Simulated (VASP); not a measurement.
Input of a VASP 6.6.1 run:

Contents of INCAR:

```
PREC = Accurate
ENCUT = 520
EDIFF = 1E-6
ISMEAR = 0
SIGMA = 0.02
LREAL = F
LASPH = T
NELM = 100
ALGO = Fast
ISIF = 2
LWAVE = F
LCHARG = F
LMAXMIX = 4
GGA = CA
NBANDS = 27
```

KPOINTS

```
regular mesh
0
Gamma
  8 8 8
```

POSCAR

```
Cu3N
1.0
    3.8070000000      0.0000000000      0.0000000000
    0.0000000000      3.8070000000      0.0000000000
    0.0000000000      0.0000000000      3.8070000000
Cu N
3 1
Direct
    0.0000000000      0.0000000000      0.5000000000
    0.0000000000      0.5000000000      0.0000000000
    0.5000000000      0.0000000000      0.0000000000
    0.0000000000      0.0000000000      0.0000000000
```

The input KPOINTS_OPT:

```
path GXMGRX,MR
20
line-mode
reciprocal
 0.0000000000  0.0000000000  0.0000000000  G
 0.0000000000  0.5000000000  0.0000000000  X

 0.0000000000  0.5000000000  0.0000000000  X
 0.5000000000  0.5000000000  0.0000000000  M

 0.5000000000  0.5000000000  0.0000000000  M
 0.0000000000  0.0000000000  0.0000000000  G

 0.0000000000  0.0000000000  0.0000000000  G
 0.5000000000  0.5000000000  0.5000000000  R

 0.5000000000  0.5000000000  0.5000000000  R
 0.0000000000  0.5000000000  0.0000000000  X

 0.5000000000  0.5000000000  0.0000000000  M
 0.5000000000  0.5000000000  0.5000000000  R
```

Potentials or basis: VASP PAW LDA potentials, release 64 (Cu, N).

Command:

```sh
$ cat potpaw_LDA.64/Cu/POTCAR potpaw_LDA.64/N/POTCAR > POTCAR
$ mpirun -np 1 vasp_std > vasp.out
```

Predict the band gap on the k mesh.

0.21 eV, indirect (least direct gap 0.74 eV).

Estimate the pressure.

-7.9 GPa.

Estimate the band gap along the path.

0.21 eV, indirect (least direct gap 0.74 eV).

Levels at the corners of the path, in eV from the valence-band top:
```tsv
point	band 16	band 17	band 18	band 19	band 20	band 21	band 22	band 23
Γ	-1.84	-1.84	-1.84	-1.81	1.06	5.27	5.27	6.60
X	-2.21	-1.84	-1.41	-1.41	1.62	3.36	6.72	7.21
X	-2.21	-1.84	-1.41	-1.41	1.62	3.36	6.72	7.21
M	-2.16	-1.08	-1.08	-0.68	0.21	3.58	4.85	4.85
M	-2.16	-1.08	-1.08	-0.68	0.21	3.58	4.85	4.85
Γ	-1.84	-1.84	-1.84	-1.81	1.06	5.27	5.27	6.60
Γ	-1.84	-1.84	-1.84	-1.81	1.06	5.27	5.27	6.60
R	-1.88	0.00	0.00	0.00	0.81	0.81	0.81	6.21
R	-1.88	0.00	0.00	0.00	0.81	0.81	0.81	6.21
X	-2.21	-1.84	-1.41	-1.41	1.62	3.36	6.72	7.21
M	-2.16	-1.08	-1.08	-0.68	0.21	3.58	4.85	4.85
R	-1.88	0.00	0.00	0.00	0.81	0.81	0.81	6.21
```

As with any semilocal functional, this LDA gap is likely too small.

Run time: the LDA band structure behind this (4 atoms in its input) took 99 s on one MPI rank of Intel Xeon Platinum 8488C (Sapphire Rapids). The host was shared with other jobs, which can slow a run.
